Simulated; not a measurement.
Theory: DFT PBE, scalar-relativistic, plane waves, PAW. Cutoff 420 eV, Γ-centred meshes of about 0.25 Å⁻¹ or finer for metals and 0.3 Å⁻¹ for insulators (2π included), Gaussian smearing. No spin polarisation.

Temperature and zero-point effects are left out.

Two relaxed structures of YC2:

1.

```xyz
3
Lattice="-1.8389 1.8389 3.0962 1.8389 -1.8389 3.0962 1.8389 1.8389 -3.0962" Properties=species:S:1:pos:R:3 pbc="T T T"
Y     0.0000    0.0000    0.0000
C     0.0000    0.0000    3.7463
C     0.0000    0.0000    2.4460
```

2.

```xyz
6
Lattice="4.3305 0.0000 0.0000 -2.1652 3.7503 0.0000 0.0000 0.0000 6.1537" Properties=species:S:1:pos:R:3 pbc="T T T"
Y     0.0000    2.5002    4.6153
Y     2.1652    1.2501    1.5384
C     0.0000    2.5002    0.8857
C     2.1652    1.2501    3.9626
C     2.1652    1.2501    5.2680
C     0.0000    2.5002    2.1911
```

Question: Which form is favoured at zero pressure, and by what margin per atom?

Answer: Cell 1 is lower, by 108 meV/atom. Cell 1 has the CaC2 type, space group I4/mmm (No. 139), 14.0 Å³/atom and no gap on its mesh; cell 2 has space group P6_3/mmc (No. 194), 16.7 Å³/atom and no gap. Counting C atoms around Y (those within 1.25 times the shortest such distance or 1.15 times the sum of covalent radii, 1.27 where that leaves under three; a plus sign parts nearer from farther groups), cell 1 has Y 2+8 and cell 2 has Y 8. Cell 1 and cell 2 both hold C–C pairs. The denser one is the lower, and pressure would at first widen the difference. Both come from trial cells of a structure search. Cell 1 has the structure into which a cell as deposited in COD relaxes.

Trial moments fell under 0.15 μB along the way in I4/mmm and P6_3/mmc; another start might hold them. With atoms moved at random, cell 1 came back. Cell 2 had no clear such test and can be a saddle point.

Wall times, where recorded: PBE single point (4 runs, 3 to 6 atoms), 3.9 to 11 s each on one thread; PBE cell relaxation (4 runs, 3 to 6 atoms), 31 to 41 s each on one thread; PBE phonon run, 31 min on 3 threads. They ran on Intel Xeon Platinum 8488C (Sapphire Rapids). Launch command of the longest: `dft run input.yaml --threads 3 --pin off --max-ram 7680MiB --backend cpu --events-out ev --progress --plain --runs-dir out`. Each time covers all that its run computed. The hosts were shared with other jobs. The program was a development build.
